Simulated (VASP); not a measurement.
# GaAs (P6_3mc) in VASP: single point with PBEsol

Aim: the single point of GaAs with PBEsol.

Program: VASP 6.6.1. These are calculated values, not measurements. Logs are shortened: lines on timing, memory, paths and dates and some standing lists are left out, and cuts for length are marked.

## Step 1: The structure

It takes space group P6_3mc (No. 186, hexagonal). The conventional cell has a = 3.994 Å, b = 3.994 Å, c = 6.586 Å, α = 90.00°, β = 90.00°, γ = 120.00°. Around Ga (site symmetry 3m) lie 4 As at 2.45 to 2.46 Å. As (site symmetry 3m) has 4 Ga at 2.45 to 2.46 Å as nearest neighbours.

Measurements of this composition are mostly on another form, of space group No. 216.

## Step 2: Single point, PBEsol

INCAR

```
SYSTEM = GaAs
PREC = Accurate
ENCUT = 520
EDIFF = 1E-6
ISMEAR = 0
SIGMA = 0.01
LREAL = .FALSE.
LASPH = .TRUE.
NELM = 100
ALGO = Fast
ISIF = 2
LWAVE = .FALSE.
LCHARG = .TRUE.
GGA = PS
LELF = .TRUE.
LVHAR = .TRUE.
NBANDS = 26
```

KPOINTS

```
Automatic mesh
0
G
  6 6 3
  0 0 0
```

POSCAR

```
GaAs
1.0
    3.9935900000      0.0000000000      0.0000000000
   -1.9967950000      3.4585503923      0.0000000000
    0.0000000000      0.0000000000      6.5861090000
Ga As
2 2
Direct
    0.3333330000      0.6666670000      0.9999840000
    0.6666670000      0.3333330000      0.4999840000
    0.3333330000      0.6666670000      0.3740160000
    0.6666670000      0.3333330000      0.8740160000
```

Potentials or basis: VASP PAW PBE potentials, release 64 (Ga_d, As).

Launch:

```console
$ cat potpaw_PBE.64/Ga_d/POTCAR potpaw_PBE.64/As/POTCAR > POTCAR
$ mpirun -np 1 vasp_std > vasp.out
```

OUTCAR:

```text
SYSTEM = GaAs
   PREC = Accurate
   ENCUT = 520
   EDIFF = 1E-6
   ISMEAR = 0
   LREAL = .FALSE.
   LASPH = .TRUE.
   NELM = 100
   ISIF = 2
   GGA = PS

 ion  position               nearest neighbor table
   1  0.333  0.667  1.000-   4 2.45   4 2.45   4 2.45   3 2.46
   2  0.667  0.333  0.500-   3 2.45   3 2.45   3 2.45   4 2.46
   3  0.333  0.667  0.374-   2 2.45   2 2.45   2 2.45   1 2.46
   4  0.667  0.333  0.874-   1 2.45   1 2.45   1 2.45   2 2.46

  LATTYP: Found a hexagonal cell.
 ALAT       =     3.9935900000
 C/A-ratio  =     1.6491700450

  Lattice vectors:

 A1 = (   3.9935900000,   0.0000000000,   0.0000000000)
 A2 = (  -1.9967950000,   3.4585503923,   0.0000000000)
 A3 = (   0.0000000000,   0.0000000000,   6.5861090000)

Analysis of symmetry for initial positions (statically):
=====================================================================
 Subroutine PRICEL returns:
 Original cell was already a primitive cell.

 Routine SETGRP: Setting up the symmetry group for a
 hexagonal supercell.

 Subroutine GETGRP returns: Found 12 space group operations
 (whereof  6 operations were pure point group operations)
 out of a pool of 24 trial point group operations.

The static configuration has the point symmetry C_3v.
 The point group associated with its full space group is C_6v.

Analysis of symmetry for dynamics (positions and initial velocities):
=====================================================================
 Subroutine PRICEL returns:
 Original cell was already a primitive cell.

 Routine SETGRP: Setting up the symmetry group for a
 hexagonal supercell.

 Subroutine GETGRP returns: Found 12 space group operations
 (whereof  6 operations were pure point group operations)
 out of a pool of 24 trial point group operations.

The dynamic configuration has the point symmetry C_3v.
 The point group associated with its full space group is C_6v.

 Subroutine INISYM returns: Found 12 space group operations
 (whereof  6 operations are pure point group operations),
 and found     1 'primitive' translations

----------------------------------------------------------------------------------------

                                     Primitive cell

  volume of cell :      90.9675

  direct lattice vectors                    reciprocal lattice vectors
     3.993590000  0.000000000  0.000000000     0.250401268  0.144569240  0.000000000
    -1.996795000  3.458550392  0.000000000     0.000000000  0.289138479  0.000000000
     0.000000000  0.000000000  6.586109000     0.000000000  0.000000000  0.151834718

  length of vectors
     3.993590000  3.993590000  6.586109000     0.289138479  0.289138479  0.151834718

  position of ions in fractional coordinates (direct lattice)
     0.333333000  0.666667000  0.999984000
     0.666667000  0.333333000  0.499984000
     0.333333000  0.666667000  0.374016000
     0.666667000  0.333333000  0.874016000

  ion indices of the primitive-cell ions
   primitive index   ion index
                 1           1
                 2           2
                 3           3
                 4           4

----------------------------------------------------------------------------------------

 KPOINTS: Automatic mesh

Automatic generation of k-mesh.
 Grid dimensions read from file:
 generate k-points for:    6    6    3

 Generating k-lattice:

  Cartesian coordinates                     Fractional coordinates (reciprocal lattice)
     0.041733545  0.024094873  0.000000000     0.166666667 -0.000000000  0.000000000
     0.000000000  0.048189747  0.000000000     0.000000000  0.166666667  0.000000000
     0.000000000  0.000000000  0.050611573     0.000000000  0.000000000  0.333333333

  Length of vectors
     0.048189747  0.048189747  0.050611573

  Shift w.r.t. Gamma in fractional coordinates (k-lattice)
     0.000000000  0.000000000  0.000000000

 Subroutine IBZKPT returns following result:
 ===========================================

 Found     14 irreducible k-points:

 Following reciprocal coordinates:
            Coordinates               Weight
  0.000000  0.000000  0.000000      1.000000
  0.166667 -0.000000  0.000000      6.000000
  0.333333 -0.000000  0.000000      6.000000
  0.500000 -0.000000  0.000000      3.000000
  0.166667  0.166667  0.000000      6.000000
  0.333333  0.166667  0.000000     12.000000
  0.333333  0.333333  0.000000      2.000000
  0.000000  0.000000  0.333333      2.000000
  0.166667 -0.000000  0.333333     12.000000
  0.333333 -0.000000  0.333333     12.000000
  0.500000 -0.000000  0.333333      6.000000
  0.166667  0.166667  0.333333     12.000000
  0.333333  0.166667  0.333333     24.000000
  0.333333  0.333333  0.333333      4.000000
   k-points           NKPTS =     14   k-points in BZ     NKDIM =     14   number of bands    NBANDS=     26
   number of dos      NEDOS =    301   number of ions     NIONS =      4
   total plane-waves  NPLWV =  45000
   dimension x,y,z NGX =    30 NGY =   30 NGZ =   50
   dimension x,y,z NGXF=    60 NGYF=   60 NGZF=  100
   ions per type =               2   2
   NGX,Y,Z   is equivalent  to a cutoff of  12.49, 12.49, 12.62 a.u.
   NGXF,Y,Z  is equivalent  to a cutoff of  24.98, 24.98, 25.24 a.u.
 SYSTEM =  GaAs
   PREC   = accura    normal or accurate (medium, high low for compatibility)
   ISTART =      0    job   : 0-new  1-cont  2-samecut
   ICHARG =      2    charge: 1-file 2-atom 10-const
   ISPIN  =      1    spin polarized calculation?
   LNONCOLLINEAR =      F non collinear calculations
   LSORBIT =      F    spin-orbit coupling
   LASPH  =      T    aspherical Exc in radial PAW
   ENCUT  =  520.0 eV  38.22 Ry    6.18 a.u.   7.43  7.43 12.25*2*pi/ulx,y,z
   NELM   =    100;   NELMIN=  2; NELMDL= -5     # of ELM steps
   EDIFF  = 0.1E-05   stopping-criterion for ELM
   LREAL  =      F    real-space projection
   EDIFFG = 0.1E-04   stopping-criterion for IOM
   NSW    =      0    number of steps for IOM
   IBRION =     -1    ionic relax: 0-MD 1-quasi-New 2-CG
   NFREE  =      0    steps in history (QN), initial steepest desc. (CG)
   ISIF   =      2    stress and relaxation
   ISYM   =      2    0-nonsym 1-usesym 2-fastsym
   POTIM  = 0.5000    time-step for ionic-motion
   TEBEG  =    0.0;   TEEND  =   0.0 temperature during run
   PSTRESS=    0.0 pullay stress
   NELECT =      36.0000    total number of electrons
   NUPDOWN=      -1.0000    fix difference up-down
   EMIN   =  10.00;   EMAX   =-10.00  energy-range for DOS
   EFERMI =   0.00;   METHOD = LEGACY
   ISMEAR =     0;   SIGMA  =   0.01  broadening in eV -4-tet -1-fermi 0-gaus
   EFERMI_NEDOS =   21; number of points for ismear=-14 and -15
   IALGO  =     68    algorithm
   IMIX   =      4    mixing-type and parameters
     AMIX     =   0.40;   BMIX     =  1.00
     AMIX_MAG =   1.60;   BMIX_MAG =  1.00
  volume/ion in A,a.u.               =      22.74       153.47
  Fermi-wavevector in a.u.,A,eV,Ry     =   1.201933  2.271324 19.655552  1.444642
  Thomas-Fermi vector in A             =   2.337728
   LORBIT       =      0    0 simple, 1 ext, 2 COOP (PROOUT), +10 PAW based schemes
   GGA     = PS    functional components
   LHFCALC =     F    Hartree Fock is set to
   AEXX    =    0.0000 exact exchange contribution
   IVDW    =     0    specifies the selected vdW correction
   LEPSILON=     F    determine dielectric tensor
   LRPA    =     F    only Hartree local field effects (RPA)
 non-spin polarized calculation
 RMM-DIIS sequential band-by-band and
 Gauss-broadening in eV      SIGMA  =   0.01
  energy-cutoff  :      520.00
  volume of cell :       90.97
 maximum number of plane-waves:      2467
 NGX is ok and might be reduce to    30
   NGX = 15   NGY = 15   NGZ = 25

 number of electron      35.9999964 magnetization

 Free energy of the ion-electron system (eV)
  ---------------------------------------------------
  ext. energy  EPLUGINS =         0.00000000
  ---------------------------------------------------
  free energy    TOTEN  =       -18.10453969 eV

  energy without entropy =      -18.10453969  energy(sigma->0) =      -18.10453969

 E-fermi :   3.9319     XC(G=0):  -9.7334

 val. band max:        3.8470928550   @ k =   0.0000   0.0000   0.0000
 cond. band min:       4.2553396766   @ k =   0.0000   0.0000   0.0000
 fundamental gap:      0.4082468216
 Fermi energy:         3.9318828867

 k-point     1 :       0.0000    0.0000    0.0000
  band No.  band energies     occupation
      1     -11.1069      2.00000
      2     -11.0284      2.00000
      3     -11.0247      2.00000
      4     -11.0247      2.00000
      5     -11.0123      2.00000
      6     -11.0123      2.00000
[... 18 lines left out ...]
     25       9.1905      0.00000
     26      11.7600      0.00000

 k-point     2 :       0.1667   -0.0000    0.0000
  band No.  band energies     occupation
      1     -11.1148      2.00000
      2     -11.0480      2.00000
      3     -11.0225      2.00000
      4     -11.0189      2.00000
      5     -11.0049      2.00000
      6     -11.0047      2.00000
[... 18 lines left out ...]
     25      10.1980      0.00000
     26      10.2233      0.00000

 k-point     3 :       0.3333   -0.0000    0.0000
  band No.  band energies     occupation
      1     -11.1299      2.00000
      2     -11.0896      2.00000
      3     -11.0125      2.00000
      4     -11.0101      2.00000
      5     -10.9907      2.00000
      6     -10.9898      2.00000
[... 282 lines left out ...]
 k-point    13 :       0.3333    0.1667    0.3333
  band No.  band energies     occupation
      1     -11.1242      2.00000
      2     -11.1122      2.00000
      3     -11.0044      2.00000
      4     -11.0023      2.00000
      5     -10.9940      2.00000
      6     -10.9914      2.00000
[... 18 lines left out ...]
     25      11.0627      0.00000
     26      12.5179      0.00000

 k-point    14 :       0.3333    0.3333    0.3333
  band No.  band energies     occupation
      1     -11.1206      2.00000
      2     -11.1206      2.00000
      3     -11.0051      2.00000
      4     -10.9948      2.00000
      5     -10.9948      2.00000
      6     -10.9919      2.00000
[... 18 lines left out ...]
     25      11.4874      0.00000
     26      11.6402      0.00000

------------------------ aborting loop because EDIFF is reached ----------------------------------------

  FORCE on cell =-STRESS in cart. coord.  units (eV):
  Direction    XX          YY          ZZ          XY          YZ          ZX
  --------------------------------------------------------------------------------------
  -------------------------------------------------------------------------------------
  Total       -0.0561058     -0.0561058     -0.1514126      0.0000000      0.0000000      0.0000000
  in kB       -0.9881709     -0.9881709     -2.6667741      0.0000000      0.0000000      0.0000000
  external PRESSURE =      -1.5477053 kB  Pullay stress =       0.0000000 kB

 VOLUME and BASIS-vectors are now :
 -----------------------------------------------------------------------------
  energy-cutoff  :      520.00
  volume of cell :       90.97
      direct lattice vectors                 reciprocal lattice vectors
     3.993590000  0.000000000  0.000000000     0.250401268  0.144569240  0.000000000
    -1.996795000  3.458550392  0.000000000     0.000000000  0.289138479  0.000000000
     0.000000000  0.000000000  6.586109000     0.000000000  0.000000000  0.151834718

 POSITION                                       TOTAL-FORCE (eV/Angst)
 -----------------------------------------------------------------------------------
     -0.00000      2.30570      6.58600         0.000000      0.000000      0.010014
      1.99680      1.15285      3.29295        -0.000000     -0.000000      0.010014
     -0.00000      2.30570      2.46331        -0.000000     -0.000000     -0.010014
      1.99680      1.15285      5.75636         0.000000      0.000000     -0.010014
 -----------------------------------------------------------------------------------
    total drift:                               -0.000836      0.000482      0.000006

  FREE ENERGIE OF THE ION-ELECTRON SYSTEM (eV)
  ---------------------------------------------------
  free  energy   TOTEN  =       -18.1045396873 eV

  energy  without entropy=      -18.1045396873  energy(sigma->0) =      -18.10453969
```

Wall time 26 s (1 thread of Intel Xeon Platinum 8488C (Sapphire Rapids), shared host); peak memory 0.2 GiB.

What came out:

```
Free energy            : -18.1045 eV
Pressure               : -0.2 GPa
Largest force          : 0.010 eV/Å
Band gap on the k mesh : 0.41 eV, direct
```

Forces in eV/Å, atoms in the order of the input:
```
Ga   0.000  0.000  0.010
Ga   0.000  0.000  0.010
As   0.000  0.000 -0.010
As   0.000  0.000 -0.010
```

Stress tensor (GPa, compression positive):
```
-0.10  0.00  0.00
 0.00 -0.10  0.00
 0.00  0.00 -0.27
```

Caveat: the PAW data sets were made with another functional, which shifts forces and pressure a little.
